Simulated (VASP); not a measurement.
The system is PbAu2.

```xyz
6
Lattice="0.0000 3.9635 3.9635 3.9635 0.0000 3.9635 3.9635 3.9635 0.0000" Properties=species:S:1:pos:R:3 pbc="T T T"
Pb    5.9452    5.9452    5.9452
Pb    3.9635    3.9635    3.9635
Au    2.9726    0.9909    2.9726
Au    2.9726    2.9726    0.9909
Au    0.9909    2.9726    2.9726
Au    0.9909    0.9909    0.9909
```

* Program: VASP 6.6.1
* Task: relaxation of cell and atoms
* Functional: PBE
* Potentials or basis: VASP PAW PBE potentials, release 64 (Pb_d, Au)
* Cutoff: 600 eV
* k mesh: 6 × 6 × 6
* Occupations: fermi-dirac, width 0.05 eV
* Spin: no spin polarisation

At the start: pressure 7.1 GPa; volume 20.75 Å³/atom.

**Question.** How do energy, volume and symmetry change on relaxing?

**Answer.** Over 3 steps the energy falls by 30.3 meV/atom and the volume is 22.24 Å³/atom (+7.2 %); space group Fd-3m (No. 227, to 0.05 Å).

The path:
| step | energy change (eV) | largest force (eV/Å) | pressure (GPa) | volume (Å³) |
| --- | --- | --- | --- | --- |
| 1 | 0.0000 | 0.0000 | 7.10 | 124.53 |
| 2 | -0.0563 | 0.0000 | -4.45 | 141.85 |
| 3 | -0.1821 | 0.0000 | -0.05 | 133.44 |

Final structure:
```cif
data_structure
_symmetry_space_group_name_H-M 'P 1'
_symmetry_Int_Tables_number 1
_cell_length_a 5.7359
_cell_length_b 5.7359
_cell_length_c 5.7359
_cell_angle_alpha 60.000
_cell_angle_beta 60.000
_cell_angle_gamma 60.000
_cell_volume 133.44
loop_
_atom_site_label
_atom_site_type_symbol
_atom_site_fract_x
_atom_site_fract_y
_atom_site_fract_z
_atom_site_occupancy
Pb1 Pb 0.75000 0.75000 0.75000 1
Pb2 Pb 0.50000 0.50000 0.50000 1
Au1 Au 0.12500 0.62500 0.12500 1
Au2 Au 0.12500 0.12500 0.62500 1
Au3 Au 0.62500 0.12500 0.12500 1
Au4 Au 0.12500 0.12500 0.12500 1
```

Timing: the PBE cell relaxation behind this (6 atoms in its input) took 7.1 min of wall time on one MPI rank of Intel Xeon Platinum 8375C (Ice Lake). Command: `mpirun -np 1 vasp_std > vasp.out`. The host was shared, so the time is rough.
